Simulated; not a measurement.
A first try at an equation of state with a fit of GaN, space group Fm-3m, using the Python package of the program (0.2.0).

Script `run_eos.py`:
```python
"""Equation of state of GaN."""

from dataclasses import dataclass
import warnings

import dft as az
import numpy as np
from scipy.optimize import curve_fit


@dataclass(frozen=True)
class Settings:
    ecut: int = 450
    occupations: str = "fixed"
    xc: str = "LDA"
    kgrid: tuple[int, ...] = (8, 8, 8)


opts = Settings()

vectors0 = np.array([
    [0.0, 2.13524, 2.13524],
    [2.13524, 0.0, 2.13524],
    [2.13524, 2.13524, 0.0],
])
sites = [
    ("Ga", (0.0, 0.0, 0.0)),
    ("N", (0.5, 0.5, 0.5)),
]


def crystal_on(cell):
    crystal = az.Crystal(lattice=az.Lattice.of(cell))
    for symbol, position in sites:
        crystal = crystal.atom(symbol, position)
    return crystal

def vinet(v, e0, v0, b0, b1):
    eta = (v / v0) ** (1 / 3)
    return e0 + 2 * b0 * v0 / (b1 - 1) ** 2 * (2 - (5 + 3 * b1 * (eta - 1) - 3 * eta) * np.exp(-1.5 * (b1 - 1) * (eta - 1)))

warnings.simplefilter("ignore", az.DeckWarning)

# scale the volume, keep shape and fractions
volumes, energies, pressures = [], [], []
for scale in np.linspace(0.92, 1.08, 7):
    cell = vectors0 * scale ** (1 / 3)
    setup = (
        crystal_on(cell).calculation()
        .basis(opts.ecut)
        .occupations(opts.occupations)
        .functional(opts.xc)
        .pseudopotentials("paw")
        .kpoints(*opts.kgrid)
        .stress()
    )
    r = setup.run(threads=1, pin="off").report
    volumes.append(abs(np.linalg.det(cell)) / len(sites))
    energies.append(r["free_energy_ev"] / len(sites))
    pressures.append(np.trace(r["stress_gpa"]) / 3)
    print(f"V = {volumes[-1]:8.4f} A^3/atom  F = {energies[-1]:.5f} eV/atom  P = {pressures[-1]:8.3f} GPa")

guess = (min(energies), volumes[int(np.argmin(energies))], 0.5, 4.5)
(e0, v0, b0, b1), _ = curve_fit(vinet, np.array(volumes), np.array(energies), p0=guess, maxfev=20000)
print(f"Vinet fit: V0 = {v0:.4f} A^3/atom, B0 = {160.21766 * b0:.1f} GPa, B1 = {b1:.2f}")
print("largest residual", round(1000 * float(np.abs(vinet(np.array(volumes), e0, v0, b0, b1) - energies).max()), 3), "meV/atom")
```

```console
$ python run_eos.py
V =   8.9563 A^3/atom  F = -2040.60599 eV/atom  P =    5.143 GPa
V =   9.2159 A^3/atom  F = -2040.60818 eV/atom  P =   -2.174 GPa
V =   9.4755 A^3/atom  F = -2040.59951 eV/atom  P =   -8.420 GPa
V =   9.7351 A^3/atom  F = -2040.58143 eV/atom  P =  -13.741 GPa
RunWarning: iter 1: σ=0 fill of 9 bands saw a band overlap (occupied 11.9789 eV > unoccupied 11.8759 eV) — on an unconverged iterate often a transient of an unconverged empty band; one that stands at [...]
V =   9.9947 A^3/atom  F = -2040.55536 eV/atom  P =  -18.272 GPa
RunWarning: the bands overlap at the fill by count (9 filled at each k-point of a channel): the highest filled level, 11.392075 eV at k-index 10, stands 0.0884 eV over the lowest empty one, 11.303658 [...]
V =  10.2543 A^3/atom  F = -2040.52259 eV/atom  P =  -22.116 GPa
V =  10.5139 A^3/atom  F = -2040.48404 eV/atom  P =  -25.368 GPa
Vinet fit: V0 = 9.1340 A^3/atom, B0 = 249.4 GPa, B1 = 4.53
largest residual 0.032 meV/atom
```
(Warnings from the package without file and line, shortened, repeats left out.)

The script ran to its end, but the result can't be trusted. Why?

The fault: fixed occupations, though the bands overlap at this level of theory. The change:

`run_eos.py`
```python
"""Equation of state of GaN."""

from dataclasses import dataclass
import warnings

import dft as az
import numpy as np
from scipy.optimize import curve_fit


@dataclass(frozen=True)
class Settings:
    ecut: int = 450
    occupations: str = "fermi_dirac"
    width_ev: float = 0.05
    xc: str = "LDA"
    kgrid: tuple[int, ...] = (8, 8, 8)


opts = Settings()

vectors0 = np.array([
    [0.0, 2.13524, 2.13524],
    [2.13524, 0.0, 2.13524],
    [2.13524, 2.13524, 0.0],
])
sites = [
    ("Ga", (0.0, 0.0, 0.0)),
    ("N", (0.5, 0.5, 0.5)),
]


def crystal_on(cell):
    crystal = az.Crystal(lattice=az.Lattice.of(cell))
    for symbol, position in sites:
        crystal = crystal.atom(symbol, position)
    return crystal

def vinet(v, e0, v0, b0, b1):
    eta = (v / v0) ** (1 / 3)
    return e0 + 2 * b0 * v0 / (b1 - 1) ** 2 * (2 - (5 + 3 * b1 * (eta - 1) - 3 * eta) * np.exp(-1.5 * (b1 - 1) * (eta - 1)))

warnings.simplefilter("ignore", az.DeckWarning)

# scale the volume, keep shape and fractions
volumes, energies, pressures = [], [], []
for scale in np.linspace(0.92, 1.08, 7):
    cell = vectors0 * scale ** (1 / 3)
    setup = (
        crystal_on(cell).calculation()
        .basis(opts.ecut)
        .occupations(opts.occupations, width=opts.width_ev)
        .functional(opts.xc)
        .pseudopotentials("paw")
        .kpoints(*opts.kgrid)
        .stress()
    )
    r = setup.run(threads=1, pin="off").report
    volumes.append(abs(np.linalg.det(cell)) / len(sites))
    energies.append(r["free_energy_ev"] / len(sites))
    pressures.append(np.trace(r["stress_gpa"]) / 3)
    print(f"V = {volumes[-1]:8.4f} A^3/atom  F = {energies[-1]:.5f} eV/atom  P = {pressures[-1]:8.3f} GPa")

guess = (min(energies), volumes[int(np.argmin(energies))], 0.5, 4.5)
(e0, v0, b0, b1), _ = curve_fit(vinet, np.array(volumes), np.array(energies), p0=guess, maxfev=20000)
print(f"Vinet fit: V0 = {v0:.4f} A^3/atom, B0 = {160.21766 * b0:.1f} GPa, B1 = {b1:.2f}")
print("largest residual", round(1000 * float(np.abs(vinet(np.array(volumes), e0, v0, b0, b1) - energies).max()), 3), "meV/atom")
```

After the fix:

Output of `python run_eos.py`:
```text
V =   8.9563 A^3/atom  F = -2040.60599 eV/atom  P =    5.143 GPa
V =   9.2159 A^3/atom  F = -2040.60818 eV/atom  P =   -2.168 GPa
V =   9.4755 A^3/atom  F = -2040.59955 eV/atom  P =   -8.384 GPa
V =   9.7351 A^3/atom  F = -2040.58160 eV/atom  P =  -13.585 GPa
V =   9.9947 A^3/atom  F = -2040.55598 eV/atom  P =  -17.873 GPa
V =  10.2543 A^3/atom  F = -2040.52399 eV/atom  P =  -21.602 GPa
V =  10.5139 A^3/atom  F = -2040.48627 eV/atom  P =  -24.866 GPa
Vinet fit: V0 = 9.1331 A^3/atom, B0 = 248.0 GPa, B1 = 4.83
largest residual 0.09 meV/atom
```

Caveats:
- Total energies depend on the potentials; only differences at equal settings carry meaning.
- This is a high-temperature or high-pressure form, not the ambient phase.
- Pressure is positive in compression.
- At these settings the cell as given stands under about -14 GPa, so it isn't at this functional's equilibrium volume.
- This cell is a computed structure, which may not be the phase found in nature.
- Processor time in the engine: 4.2 s on 1 thread of Arm Neoverse V2 (shared host), peak memory 0.38 GiB.
